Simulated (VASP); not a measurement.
A run of VASP 6.6.1 is set up as follows.

The input INCAR:

```
PREC = Accurate
ENCUT = 520
EDIFF = 1E-7
ISMEAR = -1
SIGMA = 0.05
LREAL = F
LASPH = T
NELM = 100
ALGO = Normal
ISIF = 2
LWAVE = F
LCHARG = F
GGA = PE
NBANDS = 18
```

File KPOINTS:

```
regular mesh
0
Gamma
  8 8 8
```

The input POSCAR:

```
PIr2
1.0
    0.0000000000      2.7675000000      2.7675000000
    2.7675000000      0.0000000000      2.7675000000
    2.7675000000      2.7675000000      0.0000000000
Ir P
2 1
Direct
    0.7493020000      0.7481760000      0.7597090000
    0.2376690000      0.2520630000      0.2591990000
    0.0071980000     -0.0091000000      0.0126800000
```

Potentials or basis: VASP PAW PBE potentials, release 64 (Ir, P).

Run with:

```sh
$ cat potpaw_PBE.64/Ir/POTCAR potpaw_PBE.64/P/POTCAR > POTCAR
$ mpirun -np 1 vasp_std > vasp.out
```

Problem. Estimate the largest force.

Solution. 0.814 eV/Å.

Problem. Estimate the band gap on the k mesh.

Solution. None (metal or under the smearing width).

Stress tensor (GPa, compression positive):
```
9.28 0.11 0.40
0.11 9.46 0.00
0.40 0.00 9.38
```

Spin-orbit coupling is left out, which matters for the levels of Ir.

The PBE single point behind this (3 atoms in its input) needed 2.6 min of wall time on one MPI rank of Intel Xeon Platinum 8559C (Emerald Rapids). The host was shared, so the time is rough.
